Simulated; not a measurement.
Does relaxation matter for the field gradients of ZrO2 with La replacing Zr?

Start: a supercell of ZrO2 (fluorite type, Fm-3m) built from an entry of the Crystallography Open Database (COD) (the entry's cell lengths or inner coordinates differ somewhat from later room-temperature determinations), with all atoms left at the host's positions.

Space group Fm-3m (No. 225); a = 10.1400 Å.

```csv
site,Wyckoff,site symmetry,x,y,z
La,4a,m-3m,0.0000,0.0000,0.0000
Zr2,24d,m.mm,0.2500,0.2500,0.0000
Zr8,4b,m-3m,0.5000,0.5000,0.5000
O9,32f,.3m,0.1250,0.1250,0.1250
O12,32f,.3m,0.6250,0.3750,0.3750
```

One atom of each set is listed; the run and its k-mesh use a cell of 24 atoms with edges of 7.17, 7.17, 7.17 Å.

All values are calculated (DFT, PBE, plane waves and PAW, scalar-relativistic, 420 eV cutoff, Γ-centred 3×3×3 k-points, Fermi–Dirac smearing 0.01 eV, cell charge -1), not measured.

The largest force at the start is 3.6 eV/Å. Relaxing the ions at fixed cell moves them by 0.143 Å at most (atom 9, O) and 0.085 Å rms.

```
site  moved (Å)              first shell before               first shell after  V_zz before (10²¹ V/m²)  η before
  La      0.000                   8 O at 2.20 Å                   8 O at 2.34 Å                     0.00         –
 Zr2      0.000                   8 O at 2.20 Å              8 O at 2.15–2.21 Å                     1.33      0.51
  O9      0.143  1 La at 2.20 Å, 3 Zr at 2.20 Å  3 Zr at 2.15 Å, 1 La at 2.34 Å                    -2.32      0.00
 O12      0.038                  4 Zr at 2.20 Å             4 Zr at 2.16–2.21 Å                    -0.49      0.00
```

Question: What are V_zz and η after the relaxation?

Answer: 

```
site  V_zz after  η after  change of V_zz
  La        0.00        –            0.00
 Zr2       -3.42     0.78               –
  O9       -1.63     0.00           +0.69
 O12       -1.57     0.00           -1.08
```

The largest change of V_zz along a kept axis is on O12, from -0.49 to -1.57. The whole tensor moves most on Zr2, by 2.42 along its most changed direction. In per cent, |V_zz| changes by -30 on O (all sites that start above 0.5, bar those whose gradient vanishes or changes sign or whose main axis turns by over 40°). On Zr2 the largest principal value lies along another axis in the second run, so the two V_zz can't be compared directly. Other sites without a gradient aren't listed.

The defect repeats with the cell of 24 atoms, so it feels its images: sites between two images don't show the values beside a lone defect, and zeros or small values of η there can come from the images' arrangement. This high-symmetry form of ZrO2 is unstable when cold, to shifts of the oxygen columns, towards the tetragonal form. The symmetry of the cell holds that distortion back, wholly or in part, and it would change the field gradients, the more the larger the distortion. A uniform background compensates the cell's charge. Without spin–orbit coupling (the program notes it for La and Zr) the gradients can shift by some per cent, and by up to a factor of two, as the program warns.
Before: The cell keeps the host's lattice, where the PBE pressure is 16 GPa (in a charged cell this depends on the convention for the mean potential). The neighbours have not yet relaxed around the defect (largest force 3.6 eV/Å), so the values at and beside it are those of a strained start, not of the defect in a real crystal.
After: The relaxation keeps the site symmetry m-3m of the start, so the impurity can't leave its site; a start off the site could end lower. The cell keeps the host's lattice, where the PBE pressure is 15 GPa (in a charged cell this depends on the convention for the mean potential).

Cost: of two timed runs behind this (inputs of 24 atoms), the shorter took 20 s of wall time and the longer 46 s, on one thread of Arm Neoverse V1. Launch command: `dft run input.yaml --threads 1 --pin off --max-ram 2560MiB --backend cpu --events-out ev --progress --plain --runs-dir out`. The machines were shared, so the times are rough. The program was a development build.
